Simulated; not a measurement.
# AlIr: how the settings move a single-point run

Question: which choices in the input matter for AlIr?

Computed with an electronic-structure code (reference: DFT, PBE, all-electron LAPW, scalar-relativistic, unless a step's input says otherwise).

### 1 The structure to begin with

The structure is cubic, space group Pm-3m (No. 221). The conventional cell has a = 2.974 Å, b = 2.974 Å, c = 2.974 Å, α = 90.00°, β = 90.00°, γ = 90.00°. Around Al (site symmetry m-3m) lie 8 Ir at 2.58 Å. Ir (site symmetry m-3m) has 8 Al at 2.58 Å as nearest neighbours.

Structure file:

```xyz
2
Lattice="2.9745 0.0000 0.0000 0.0000 2.9745 0.0000 0.0000 0.0000 2.9745" Properties=species:S:1:pos:R:3 pbc="T T T"
Al    0.0000    0.0000    0.0000
Ir    1.4872    1.4872    1.4872
```

### 2 Reference

The input, input.yaml:

```yaml
crystal:
  lattice:
    - [2.9744565609, 0.0, 0.0]
    - [0.0, 2.9744565609, 0.0]
    - [0.0, 0.0, 2.9744565609]
  atoms:
    - { symbol: Al, position: [0.0, 0.0, 0.0] }
    - { symbol: Ir, position: [0.5, 0.5, 0.5] }
kpoints:
  mp_grid: { grid: [14, 14, 14] }
scf:
  occupations: { method: fermi_dirac, width: 0.05 }
hamiltonian:
  xc: pbe
  pseudopotentials: { kind: all_electron, lapw: { basis_error: 0.0005 } }
output:
  forces: true
  stress: true
  eigenvalues: true
```

Launch:

```
$ dft run input.yaml --threads 1 --pin off --max-ram 2048MiB --backend cpu --events-out ev --progress --plain --runs-dir out
```

### 3 A further run, with the input changed

input.yaml: that of step 2 with these lines changed.

```diff
@@ -12,2 +12,3 @@
   occupations: { method: fermi_dirac, width: 0.05 }
+  convergence: { dr2_threshold: 0.0001 }
 hamiltonian:
```

(Steps that only read results are left out.)

What does the calculation give? Wanted: for each run, ending; energy change; pressure; gap; force.

The runs gave:

```tsv
run	ending	energy change	pressure (GPa)	gap (eV)	force (eV/Å)	cycles	time
reference	converged	0	10.4	0.00	0.00	10	18 s
1: dr2_threshold 0.0001	converged	0.0 meV/atom	10.4	0.00	0.00	7	15 s
```

Residual by cycle in the longest SCF loop of each run; runs are numbered as in the table. The quantity is the density residual dr2, in eV.

```tsv
cycle	reference	run 1
1	0.166	0.166
2	0.129	0.129
3	0.0109	0.0109
4	0.0151	0.0151
5	3.0e-4	3.0e-4
6	6.6e-5	6.6e-5
7	1.8e-5	1.8e-5
8	1.4e-6	-
9	1.3e-7	-
10	4.0e-9	-
```

The changed convergence setting doesn't alter the result here (within 0.5 meV/atom). Cost: 7 SCF cycles against 10.

Of two timed runs behind this (inputs of 2 atoms), the shorter took 15 s of wall time and the longer 18 s, on one thread of Intel Xeon Platinum 8581C (Emerald Rapids). The hosts were shared, so the times are rough. The program was a development build.
